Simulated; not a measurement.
Polymorphs of YB₂

Theory: DFT PBE, scalar-relativistic, plane waves, PAW. All cells share a 420 eV cutoff and Γ-centred k meshes spaced at most 0.3 Å⁻¹ (0.19 for metals, 2π included).

All energies are static (0 K, no zero-point motion). Only the structures computed here compete, so a lower one can exist. The k mesh leaves about 4 meV/atom of noise in metals. No run is spin-polarised.

| # | started from | space group | atoms | V (Å³/atom) | ΔE (meV/atom) | gap on mesh (eV) |
| --- | --- | --- | --- | --- | --- | --- |
| 1 | database cell | P6/mmm (No. 191) | 3 | 12.1 | 0 | 0.00 |
| 2 | cubic Laves (C15) type | Fd-3m (No. 227) | 6 | 11.7 | 1056 | 0.00 |
| 3 | fluorite type | Fm-3m (No. 225) | 3 | 16.5 | 1755 | 0.00 |

The lowest structure: Space group P6/mmm (No. 191), hexagonal, a = 3.295 Å, c = 3.860 Å. Around Y lie 12 B at 2.71 Å; B is coordinated by 3 B at 1.90 Å. Its energy against the elements is -0.58 eV/atom. Formation energies are uncorrected and refer to the lowest elemental structures computed at the same level.

```xyz
3
Lattice="3.2949 0.0000 0.0000 -1.6475 2.8535 0.0000 0.0000 0.0000 3.8595" Properties=species:S:1:pos:R:3 pbc="T T T"
Y     0.0000    0.0000    0.0000
B     0.0000    1.9023    1.9298
B     1.6475    0.9512    1.9298
```

The second: Space group Fd-3m (No. 227), cubic, a = 6.548 Å. Around Y lie 12 B at 2.71 Å and 4 Y at 2.84 Å; around B lie 6 B at 2.32 Å and 6 Y at 2.71 Å.

Time and hardware: 9 of the runs behind this (inputs of 2 to 12 atoms) needed 0.82 to 35 s of wall time each (median 13 s), on 1 to 8 threads of Intel Xeon 6975P-C (Granite Rapids) or Intel Xeon Platinum 8259CL (Skylake/Cascade Lake), where recorded. Some hosts were shared, so the times are rough. The program was a development build.
